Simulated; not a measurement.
**GaP: computed properties**

Level of theory: DFT PBE, scalar-relativistic, plane waves, PAW.

Settings: cutoff 420 eV, Γ-centred mesh 9×9×4 on the computed 4-atom cell, Gaussian smearing of 0.02 eV; no spin polarisation.

The structure is relaxed at this level of theory with its symmetry kept. This wurtzite form isn't the usual stable structure of the compound.

```
CELL_PARAMETERS angstrom
3.88111 0.00000 0.00000
-1.94056 3.36114 0.00000
0.00000 0.00000 6.39368
ATOMIC_POSITIONS crystal
Ga 0.66667 0.33333 0.49995
Ga 0.33333 0.66667 0.99995
P 0.66667 0.33333 0.87405
P 0.33333 0.66667 0.37405
```

| Item | Value |
| --- | --- |
| Space group | P6_3mc (No. 186) |
| Volume per atom | 140.7 bohr³ |
| Formation energy from the elements' standard states (uncorrected) | -0.423 eV/atom |
| Kohn–Sham band gap | 1.29 eV, direct at Γ |
| Löwdin character of the top 1 eV of the valence band | P 3p 79 %, Ga 4p 18 % |
| Löwdin character of the lowest 1 eV of the conduction band | Ga 4p 29 %, Ga 4s 25 %, P 3p 20 %, P 3s 16 %, unprojected 9 % |
| Electron masses at the edge by Cartesian direction of the standard setting (m_e; degenerate bands sorted by energy; no spin-orbit coupling) | x: 0.13; y: 0.13; z: 1.2 |
| Hole masses at the edge by Cartesian direction of the standard setting (m_e; degenerate bands sorted by energy; no spin-orbit coupling) | x: 0.98, 0.097; y: 0.98, 0.097; z: 0.94, 0.94 |
| Bulk modulus | 76 GPa |
| Its pressure derivative | 4.5 |
| Electronic dielectric constant xx, yy, zz of the standard setting (independent particles) | 10.7, 10.7, 11.1 |
| Bader charges (e) | Ga (2 in the cell) 0.85, P (2 in the cell) -0.85 |

An odd mesh misses points on the zone edge, so a gap read on it can be too wide.

Run times: 13 of the runs behind this (inputs of 4 atoms) took 5.6 s to 3.2 min of wall time each (median 19 s), on one thread of Arm Neoverse V2 (where recorded). For example: PBE fixed-volume relaxation (7 runs), 15 to 22 s each; PBE cell relaxation, 29 s; PBE single point, 72 s. Launch command of the longest: `dft run input.yaml --threads 1 --pin off --max-ram 2560MiB --backend cpu --events-out ev --progress --plain --runs-dir out`. Each time covers all that its run computed. Some hosts were shared, and the program was a development build.
